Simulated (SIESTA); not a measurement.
## YSb under changes of volume

One of the cells (30.240 Å³/atom); the others are scaled copies at fixed shape and fractional positions:

```
Sb Y
1.0
     0.00000    3.11550    3.11550
     3.11550    0.00000    3.11550
     3.11550    3.11550    0.00000
Sb Y
1 1
Direct
  0.00000 0.00000 0.00000
  0.50000 0.50000 0.50000
```

| Item | Value |
| --- | --- |
| Program | SIESTA 5.4.2 |
| Functional | PBE |
| Potentials or basis | PseudoDojo 0.4 standard (PBE files) |
| Basis | DZP (energy shift 0.003 Ry; two zetas on semicore shells) |
| Grid cutoff | 800 Ry |
| Energy shift | 0.003 Ry |
| k mesh | 8 × 8 × 8 |
| Occupations | fermi-dirac, width 0.05 eV |
| Spin | no spin polarisation |

| volume (Å³/atom) | energy over the lowest point (meV/atom) | pressure (GPa) |
| --- | --- | --- |
| 27.868 | 27.81 | 4.9 |
| 28.461 | ? | ? |
| 29.054 | 3.57 | 1.8 |
| 30.240 | 0.00 | -0.7 |
| 30.833 | 4.77 | -1.8 |
| 31.426 | 13.32 | -2.8 |

Question: What does the run at 28.461 Å³/atom give?

Answer: Energy over the lowest point 12.71 meV/atom; pressure 3.3 GPa.

Worked out: A Birch-Murnaghan fit of order 3 (a polynomial in V^(-2/3)) to the other rows has its minimum at 29.87 Å³/atom with B0 = V·E''(V) = 61 GPa and B' = 4.1. It gives 12.83 meV/atom at 28.461 Å³/atom, against the run's 12.71, and -dE/dV = 3.2 GPa, against 3.3.

Energies are extrapolated to zero smearing.

Caveats: the basis of atomic orbitals isn't converged, which shifts pressures, moduli and gaps.

Run times: 6 timed runs behind this (PBE single point; inputs of 2 atoms) needed 59 to 72 s of wall time each (median 66 s), on one thread of Arm Neoverse V1. Launch command of the longest: `siesta < YSb.fdf > YSb.out 2>&1`. The hosts were shared with other jobs.
